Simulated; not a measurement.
**P2W: the cell at several levels of theory**

An exercise on one series of results from a longer session: the logs are not shown, and one member is left open.

The runs shown are made with an electronic-structure code. PAW datasets, plane waves, zero pressure. The values are computed, spin-unpolarised, and not measurements.

**Starting point**

The symmetry is Cmc2_1 (No. 36, orthorhombic); a = 3.165 Å, b = 11.160 Å, c = 4.973 Å in the conventional setting, 14.64 Å³ an atom. Near P stand 1 P at 2.15 Å and 4 W at 2.48–2.49 Å; near P stand 1 P at 2.15 Å and 3 W at 2.49 Å; near W stand 7 P at 2.48–2.49 Å.

The structure in full:

```xyz
6
Lattice="1.5824 -5.5800 0.0000 1.5824 5.5800 0.0000 0.0000 0.0000 4.9732" Properties=species:S:1:pos:R:3 pbc="T T T"
P     1.5824   -0.7823    0.5804
P     1.5824    0.7823    3.0670
P     1.5824   -2.2543    3.9801
P     1.5824    2.2543    1.4935
W     1.5824   -4.5405    0.0000
W     1.5824    4.5405    2.4866
```

The first run:

File input.yaml:

```yaml
crystal:
  lattice:
    - [1.58245, -5.57995, 0.0]
    - [1.58245, 5.57995, 0.0]
    - [0.0, 0.0, 4.9732]
  atoms:
    - { symbol: P, position: [0.5701, 0.4299, 0.1167] }
    - { symbol: P, position: [0.4299, 0.5701, 0.6167] }
    - { symbol: P, position: [0.702, 0.298, 0.8003] }
    - { symbol: P, position: [0.298, 0.702, 0.3003] }
    - { symbol: W, position: [0.90686, 0.09314, 0.0] }
    - { symbol: W, position: [0.09314, 0.90686, 0.5] }
kpoints:
  mp_grid: { grid: [8, 8, 6] }
hamiltonian:
  xc: pbe
scf:
  occupations: { method: fermi_dirac, width: 0.02 }
relax:
  f_tol: 0.005
  cell: {}
```

Launch:

```console
$ dft run input.yaml --threads 2 --pin off --max-ram 29491MiB --backend cpu --events-out ev --progress --plain --runs-dir out
```

Steps of the session up to this table: Relaxing with PBE; Relaxation with r2SCAN; Relaxing with PBEsol; Relaxation with LDA.

One table of the session follows, with a row left open; its other results are not shown here.

| level | a (Å) | b (Å) | c (Å) | volume (Å³/atom) |
| --- | --- | --- | --- | --- |
| PBE | 3.189 | 11.211 | 5.003 | 14.906 |
| r2SCAN | 3.185 | 11.168 | 4.989 | 14.789 |
| PBEsol | ? | ? | ? | ? |
| LDA | 3.137 | 11.072 | 4.931 | 14.271 |

**Question.** Estimate the row for PBEsol.

The run gave: a (Å): 3.153; b (Å): 11.127; c (Å): 4.953; volume (Å³/atom): 14.480. In the column «a (Å)» it lies between LDA (3.137) and r2SCAN (3.185).

Wall time of the runs with 6 atoms in the input: LDA relaxation, 38 s; PBE relaxation, 40 s; PBEsol relaxation, 44 s; r2SCAN relaxation, 76 s. They ran on 2 threads of AMD EPYC 7R13 (Zen 3). The times give a sense of scale, and aren't a controlled comparison. The hosts were shared, and the program was a development build.
